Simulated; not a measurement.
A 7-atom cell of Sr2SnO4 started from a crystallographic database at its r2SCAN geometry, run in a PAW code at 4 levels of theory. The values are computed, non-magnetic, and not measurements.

The LDA input:
```yaml
crystal:
  lattice:
    - [-2.0284084864, 2.0284084864, 6.3112559157]
    - [2.0284084864, -2.0284084864, 6.3112559157]
    - [2.0284084864, 2.0284084864, -6.3112559157]
  atoms:
    - { symbol: Sr, position: [0.3536834286, 0.3536834286, 0.0] }
    - { symbol: Sr, position: [0.6463165714, 0.6463165714, 0.0] }
    - { symbol: Sn, position: [0.0, 0.0, 0.0] }
    - { symbol: O, position: [0.1633164825, 0.1633164825, 0.0] }
    - { symbol: O, position: [0.8366835175, 0.8366835175, 0.0] }
    - { symbol: O, position: [0.0, 0.5, 0.5] }
    - { symbol: O, position: [0.5, 0.0, 0.5] }
kpoints:
  mp_grid: { grid: [8, 8, 8] }
  band_path:
    path:
      - [0.0, 0.0, 0.0]
      - [0.0, 0.0, 0.5]
      - [0.25, 0.25, 0.25]
      - [0.0, 0.5, 0.0]
      - [0.5, 0.5, -0.5]
      - [0.2758237474, 0.7241762526, -0.2758237474]
      - [-0.2758237474, 0.2758237474, 0.2758237474]
      - [-0.0516474948, 0.0516474948, 0.5]
      - [0.5, 0.5, -0.0516474948]
    npoints: 1
hamiltonian:
  xc: lda
scf:
  occupations: { method: fixed }
  n_extra_bands: 5
output:
  forces: true
  stress: true
  eigenvalues: true
  write_density: true
  write_potential: true
  elf: true
  volumetric_format: npy
```

Main results, then, where recorded, the levels near the gap in eV from the Fermi energy (columns number the bands from 0), one row a point of the path (Γ, X, P, N, M, S, S₀, R, G):
```
Crystal: 7 atoms, lattice volume = 103.869 Å³
Symmetry: 16 space group operations
Space group: I4/mmm (ITA 139)
```
```
Basis set: ecut = 420 eV, 2009 PW (Γ), FFT grids on a1−a2, a2, a1+a3
k-points: 59 of 512
SCF 1 converged in 8 iterations: F = -14996.593131 eV  dr2 = 9.02e-9
Free energy (F): -14996.593131 eV
Fermi energy:    8.203807 eV
--- Forces (eV/Å), atoms counted from 1 ---
  atom   1  Sr      0.00000      0.00000      0.02661
  atom   2  Sr      0.00000      0.00000    -0.02661
  atom   3  Sn      0.00000      0.00000      0.00000
  atom   4  O       0.00000      0.00000      0.04782
  atom   5  O       0.00000      0.00000    -0.04782
  atom   6  O       0.00000      0.00000      0.00000
  atom   7  O       0.00000      0.00000      0.00000
--- Stress (GPa, compression-positive) ---
       -4.389251       0.000000       0.000000
        0.000000      -4.389251       0.000000
        0.000000       0.000000      -5.724115
  P = ⅓ Tr σ = -4.8342 GPa (-48.342 kbar)
```
```tsv
band_26	band_27	band_28	band_29	band_30	band_31
-0.745	-0.388	-0.388	2.783	4.629	5.181
-0.511	-0.376	0.000	4.977	6.071	6.302
-0.376	-0.273	-0.273	5.442	5.442	6.075
-0.862	-0.630	-0.287	5.978	6.177	6.414
-0.593	-0.533	-0.533	3.635	4.304	4.852
-0.842	-0.533	-0.272	5.711	6.273	6.317
-0.842	-0.533	-0.272	5.711	6.273	6.317
-0.500	-0.429	-0.007	5.072	5.939	6.496
-0.500	-0.429	-0.007	5.072	5.939	6.496
```

The LDA gap is indirect, 2.78 eV (X to Γ), below the direct gap of 3.17 eV at Γ.

Q: In the first input these blocks are replaced (the band path and keys that only write files left aside):
```yaml
hamiltonian:
  xc: pbe
scf:
  occupations: { method: fixed }
  n_extra_bands: 10
magnetization:
  noncollinear: true
  spin_orbit: true
```
What comes out?

A:
```
Basis set: ecut = 420 eV, 2009 PW (Γ), FFT grids on a1+a3, a2+a3, a3
k-points: 59 of 512
SCF 1 converged in 10 iterations: F = -15392.327207 eV  dr2 = 9.98e-9
Free energy (F): -15392.327207 eV
Fermi energy:    8.607954 eV
--- Forces (eV/Å), atoms counted from 1 ---
  atom   1  Sr      0.00000      0.00000    -0.05936
  atom   2  Sr      0.00000      0.00000      0.05936
  atom   3  Sn      0.00000      0.00000      0.00000
  atom   4  O       0.00000      0.00000      0.32929
  atom   5  O       0.00000      0.00000    -0.32929
  atom   6  O       0.00000      0.00000      0.00000
  atom   7  O       0.00000      0.00000      0.00000
--- Stress (GPa, compression-positive) ---
        4.162167       0.000000       0.000000
        0.000000       4.162167       0.000000
        0.000000       0.000000       3.651763
  P = ⅓ Tr σ = 3.9920 GPa (39.920 kbar)
```
```tsv
band_52	band_53	band_54	band_55	band_56	band_57	band_58	band_59	band_60	band_61	band_62	band_63
-0.723	-0.723	-0.389	-0.389	-0.364	-0.364	2.937	2.937	4.839	4.839	5.330	5.330
-0.492	-0.492	-0.386	-0.386	0.000	0.000	5.104	5.104	6.171	6.171	6.434	6.434
-0.387	-0.387	-0.266	-0.266	-0.262	-0.262	5.529	5.529	5.601	5.601	6.176	6.176
-0.838	-0.838	-0.608	-0.608	-0.281	-0.281	6.148	6.148	6.333	6.333	6.546	6.546
-0.555	-0.555	-0.539	-0.539	-0.505	-0.505	3.778	3.778	4.470	4.470	5.045	5.045
-0.821	-0.821	-0.516	-0.516	-0.267	-0.267	5.883	5.883	6.405	6.405	6.480	6.480
-0.821	-0.821	-0.516	-0.516	-0.267	-0.267	5.883	5.883	6.405	6.405	6.480	6.480
-0.482	-0.482	-0.437	-0.437	-0.007	-0.007	5.198	5.198	6.059	6.059	6.609	6.609
-0.482	-0.482	-0.437	-0.437	-0.007	-0.007	5.198	5.198	6.059	6.059	6.609	6.609
```
With PBE+SOC the valence top lies at X and the conduction bottom at Γ, 2.94 eV higher; the smallest vertical gap, at Γ, is 3.30 eV. With the atoms held, the mean pressure is +3.99 GPa (compression positive).

r2SCAN. Against the first input these blocks differ (the band path and keys that only write files left aside):
```yaml
hamiltonian:
  xc: r2scan
```

```
Basis set: ecut = 500 eV, 2687 PW (Γ), FFT grids on a1−a2, a2, a1+a3
k-points: 59 of 512
SCF 1 converged in 7 iterations: F = -15431.266031 eV  dr2 = 5.35e-8
Free energy (F): -15431.266031 eV
Fermi energy:    8.248607 eV
--- Forces (eV/Å), atoms counted from 1 ---
  atom   1  Sr      0.00000      0.00000      0.00034
  atom   2  Sr      0.00000      0.00000    -0.00034
  atom   3  Sn      0.00000      0.00000      0.00000
  atom   4  O       0.00000      0.00000      0.00161
  atom   5  O       0.00000      0.00000    -0.00161
  atom   6  O       0.00000      0.00000      0.00000
  atom   7  O       0.00000      0.00000      0.00000
--- Stress (GPa, compression-positive) ---
        0.002679       0.000000       0.000000
        0.000000       0.002679       0.000000
        0.000000       0.000000       0.013327
  P = ⅓ Tr σ = 0.0062 GPa (0.062 kbar)
```
```tsv
band_26	band_27	band_28	band_29	band_30	band_31
-0.716	-0.378	-0.378	3.582	5.474	5.822
-0.451	-0.419	0.000	5.736	6.889	7.011
-0.419	-0.258	-0.258	6.192	6.192	6.887
-0.832	-0.571	-0.284	6.790	6.904	7.217
-0.583	-0.525	-0.525	4.415	4.978	5.642
-0.817	-0.483	-0.271	6.528	7.054	7.056
-0.817	-0.483	-0.271	6.528	7.054	7.056
-0.469	-0.444	-0.007	5.826	6.720	7.247
-0.469	-0.444	-0.007	5.826	6.720	7.247
```

r2SCAN gives an indirect gap of 3.58 eV, from X to Γ; the least direct gap is 3.96 eV at Γ. The mean stress is close to zero (0.01 GPa).

Q: In the first input these blocks are replaced (the band path and keys that only write files left aside):
```yaml
kpoints:
  mp_grid: { grid: [6, 6, 6] }
hamiltonian:
  xc: hse06
```
What comes out?

A:
```
Basis set: ecut = 420 eV, 2009 PW (Γ), FFT grids on a1−a2, a2, a1+a3
k-points: 30 of 216
SCF 1 stopped early in 3 iterations: F = -15388.977176 eV  dr2 = 1.52e-4
Exchange kernel: α = 0.2500, screened, ω = 0.2079 Å⁻¹, Wigner–Seitz truncation, v(0) = 1046.8479 eV·Å³, q-mesh 6×6×6
SCF 2 stopped early in 8 iterations: F = -15397.609197 eV  dr2 = 1.91e-6
hybrid outer 1: dexx = +2.653e-2 eV, tail = 9.34e-5 eV
SCF 3 converged in 5 iterations: F = -15397.608563 eV  dr2 = 4.19e-9
hybrid outer 2: dexx = +1.895e-6 eV, tail = 5.90e-8 eV, Δε = 3.10e-3 eV, ΔF = 8.38e-3 eV/Å
SCF 4 converged in 2 iterations: F = -15397.608562 eV  dr2 = 3.41e-10
hybrid outer 3: dexx = +1.746e-9 eV, tail = 7.77e-10 eV, Δε = 7.32e-5 eV, ΔF = 5.35e-5 eV/Å
Free energy (F): -15397.608562 eV
Fermi energy:    7.480893 eV
--- Forces (eV/Å), atoms counted from 1 ---
  atom   1  Sr      0.00000      0.00000    -0.02779
  atom   2  Sr      0.00000      0.00000      0.02779
  atom   3  Sn      0.00000      0.00000      0.00000
  atom   4  O       0.00000      0.00000    -0.08366
  atom   5  O       0.00000      0.00000      0.08366
  atom   6  O       0.00000      0.00000      0.00000
  atom   7  O       0.00000      0.00000      0.00000
--- Stress (GPa, compression-positive) ---
       -0.372387       0.000000       0.000000
        0.000000      -0.372387       0.000000
        0.000000       0.000000      -1.090230
  P = ⅓ Tr σ = -0.6117 GPa (-6.117 kbar)
```
```tsv
band_26	band_27	band_28	band_29	band_30	band_31
-0.702	-0.379	-0.379	4.511	6.448	6.892
-0.456	-0.382	0.000	6.735	7.905	8.094
-0.442	-0.266	-0.266	7.208	7.208	7.906
-0.855	-0.502	-0.300	7.875	7.982	8.400
-0.597	-0.551	-0.551	5.433	6.022	6.581
-0.841	-0.408	-0.289	7.601	8.124	8.213
-0.841	-0.408	-0.289	7.601	8.124	8.213
-0.502	-0.377	-0.007	6.830	7.747	8.321
-0.502	-0.377	-0.007	6.830	7.747	8.321
```
With HSE06 the valence top lies at X and the conduction bottom at Γ, 4.51 eV higher; the smallest vertical gap, at Γ, is 4.89 eV. With the atoms held, the mean pressure is -0.6 GPa (compression positive). (The program warns that its thresholds are loose for a hybrid's stress.)

The hybrids run on coarser meshes, which limits their stresses and small splittings of levels.

Totals of different functionals, or with and without spin-orbit coupling, can't be compared.

Only the levels marked +SOC include spin-orbit coupling.

Timing: 7 timed runs behind this (inputs of 7 atoms) took 7.6 s to 7.3 min of wall time each (median 38 s), on 4 threads of Arm Neoverse V1 or Intel Xeon Platinum 8259CL (Skylake/Cascade Lake). Among them: LDA single point, 7.6 s; PBE band structure, 9.9 s; r2SCAN single point, 16 s; PBE relaxation, 44 s; r2SCAN relaxation, 81 s; HSE06 single point, 7.3 min. Launch command: `dft run input.yaml --threads 4 --pin off --max-ram 7372MiB --backend cpu --events-out ev --progress --plain --runs-dir out`. The times give a sense of scale, and aren't a controlled comparison. The hosts were shared with other jobs. The program was a development build.
